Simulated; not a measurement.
Crystal: EuCd2P2.

```
CELL_PARAMETERS angstrom
4.33973 0.00000 0.00000
-2.16986 3.75832 0.00000
0.00000 0.00000 7.13262
ATOMIC_POSITIONS crystal
Eu 0.00000 0.00000 0.00000
Cd 0.33333 0.66667 0.63841
Cd 0.66667 0.33333 0.36159
P 0.33333 0.66667 0.24703
P 0.66667 0.33333 0.75297
```

The cell is a database's computed one.

Base run:

- Program: an electronic-structure code
- Functional: PBEsol
- Potentials or basis: built-in PAW
- Cutoff: 420 eV (not typed: the program's choice for these potentials)
- k mesh: 7 × 7 × 4
- Occupations: fermi-dirac, width 0.05 eV
- Spin: collinear spin, ferromagnetic start
- Starting moments: [7.0, 0.0, 0.0, 0.0, 0.0] μB
- Hubbard terms: Eu f U = 8 eV

Its results: band gap on the k mesh 0.44 eV, direct; pressure -1.9 GPa; net moment 7.00 μB per cell; site moments Eu +6.89; Cd -0.00; P -0.03 μB; largest force 0.122 eV/Å.

Q: The run is repeated on the same cell with these changes: hubbard terms from Eu f U = 8 eV to Eu f U = 3 eV. What comes out?

A: Band gap on the k mesh 0.05 eV, direct; pressure -2.5 GPa; net moment 7.00 μB per cell; site moments Eu +6.84; Cd -0.00; P -0.03 μB; largest force 0.033 eV/Å.

Caveats: the magnetic or orbital state may not be the lowest; odd divisions of the mesh miss points on the zone boundary, where band edges often lie, so the gap on the mesh can be too wide; spin-orbit coupling is left out, which moves the levels of the heavy elements; a cell with one magnetic atom can't hold antiferromagnetic order, which such compounds often take; the PAW data sets come from PBE, with cores solved anew for the run's functional, which leaves a small shift of forces and pressure; the density of states is complete only up to the lowest level of the last band computed.

A k mesh can miss the band edges.

Run times: of two timed runs behind this (inputs of 5 atoms), the shorter took 28 s of wall time and the longer 30 s, on 2 threads of Intel Xeon Platinum 8488C (Sapphire Rapids). Launch command: `dft run input.yaml --threads 2 --pin off --max-ram 5632MiB --backend cpu --events-out ev --progress --plain --runs-dir out`. The hosts were shared, and the program was a development build.
